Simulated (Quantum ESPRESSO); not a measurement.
Runs of Quantum ESPRESSO 7.5 on FeO2. Symmetry: R-3m, No. 166, trigonal system. Conventional cell: a = 2.992 Å, b = 2.992 Å, c = 14.763 Å, α = 90.00°, β = 90.00°, γ = 120.00°. Fe (site symmetry -3m) is surrounded by 6 O at 1.98 Å. Around O (site symmetry 3m) lie 3 Fe at 1.98 Å. The cell comes from a database or a generator and needn't be the stable form of this composition.

| task | level | U | cell | k mesh | smearing | hubbard projectors | dos occupations | mesh quality | gap on the mesh (eV) | pressure (GPa) | moment (μB) | largest force (eV/Å) |
| --- | --- | --- | --- | --- | --- | --- | --- | --- | --- | --- | --- | --- |
| projected density of states | PBEsol+U | Fe d U = 6 eV | as given | 6 × 6 × 6 | fermi-dirac 0.05 eV | ortho-atomic | tetrahedra_opt | coarse | none | (b) | 4.00 | 0.10 |
| phonons | PBEsol | - | relaxed | 8 × 8 × 8 | cold 0.272 eV | - | - | not flagged | none | 0.0 | 2.01 | - |
| projected density of states | PBEsol+U | Fe d U = 3 eV | as given | 6 × 6 × 6 | fermi-dirac 0.05 eV | ortho-atomic | tetrahedra_opt | coarse | none | (c) | 4.00 | (a) |
| projected density of states | PBEsol+U | Fe d U = 5 eV | as given | 6 × 6 × 6 | fermi-dirac 0.05 eV | ortho-atomic | tetrahedra_opt | coarse | none | -3.6 | 4.00 | 0.22 |
| projected density of states | PBEsol+U | Fe d U = 8 eV | as given | 6 × 6 × 6 | fermi-dirac 0.05 eV | ortho-atomic | tetrahedra_opt | coarse | none | 1.2 | 4.00 | 0.12 |

Alike in all rows: potentials or basis GBRV 1.5 PBEsol; spin collinear, ferromagnetic start; cutoff (eV) 762.

Question: Fill in the values left out.

Answer: (a) 0.48; (b) -1.9; (c) -6.9.

Caveats: some runs use coarse meshes; a cell with one magnetic atom can't hold antiferromagnetic order, which such compounds often take; the layers were relaxed without a dispersion term, so their spacing and the soft interlayer modes are unreliable (some runs); semilocal functionals often make such compounds metallic where correlation or magnetic order opens a gap, which also shifts bond lengths (some runs).

A k mesh can miss the band edges.

A gap of «none» marks a metal or a gap under the smearing width.

Not every run made on this cell is shown here.

Cost: 5 timed runs behind this took 2.1 to 29 min of wall time each (median 2.2 min), on 2 to 4 MPI ranks of Intel Xeon 6975P-C (Granite Rapids) or Intel Xeon Platinum 8488C (Sapphire Rapids). For example: PBEsol phonon run, 29 min on 4 MPI ranks. The hosts were shared with other jobs, which can slow a run.
